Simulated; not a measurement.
YSb:

```xyz
2
Lattice="0.0000 3.0950 3.0950 3.0950 0.0000 3.0950 3.0950 3.0950 0.0000" Properties=species:S:1:pos:R:3 pbc="T T T"
Sb   -0.0049    0.0058    0.0021
Y     3.0947    3.0965    3.0847
```

The cell isn't the ideal one: atoms moved at random, drawn with an rms of 0.02 Å.

| Quantity | Value |
| --- | --- |
| Program | unnamed code |
| Task | relaxation of cell and atoms |
| Functional | PBE |
| Dispersion | D4 |
| Potentials or basis | all-electron LAPW, non-relativistic |
| Basis error allowed | 0.001 eV/atom |
| k mesh | 6 × 6 × 6 |
| Occupations | fermi-dirac, width 0.05 eV |
| Spin | non-collinear spin, ferromagnetic start |
| Starting moments | [[0.289, 0.289, 0.289], [0.0, 0.0, 0.0]] μB |
| Hubbard terms | Y d U = 4 eV |

At the start: volume 29.65 Å³/atom.

Task: How do energy, volume and symmetry change on relaxing?

Result: Over 5 steps the energy falls by 40.4 meV/atom and the volume is 32.49 Å³/atom (+9.6 %); space group Fm-3m (No. 225, to 0.05 Å); moment 0.00 μB per cell.

The path:
```
step  energy change (eV)  largest force (eV/Å)  volume (Å³)
   1              0.0000                0.0795        59.29
   2             -0.0651                0.0400        67.77
   3             -0.0806                0.0100        65.29
   4             -0.0807                0.0004        64.98
   5             -0.0808                0.0004        64.98
```

Final structure:
```
Sb Y
1.0
     0.00000    3.19090    3.19092
     3.19090    0.00000    3.19092
     3.19090    3.19090    0.00000
Sb Y
1 1
Cartesian
  -0.0027 0.0038 -0.0042
  3.1882 3.1947 3.1867
```

Caveat: U is the effective U less J, on atomic orbitals that reach past the spheres; relativity is left out, which matters for the heavier elements; the U is typed as a test and isn't derived for this compound; the starting moments weren't kept.

Run time: a run of the PBE+D4+U cell relaxation behind this (2 atoms in its input) took 14 min (wall time) on one thread of Intel Xeon 6975P-C (Granite Rapids), with a peak memory of 2 GiB. Launch command: `dft run input.yaml --threads 1 --pin off --max-ram 2560MiB --backend cpu --events-out ev --progress --plain --runs-dir out`. The host was shared with other jobs. The program was a development build.
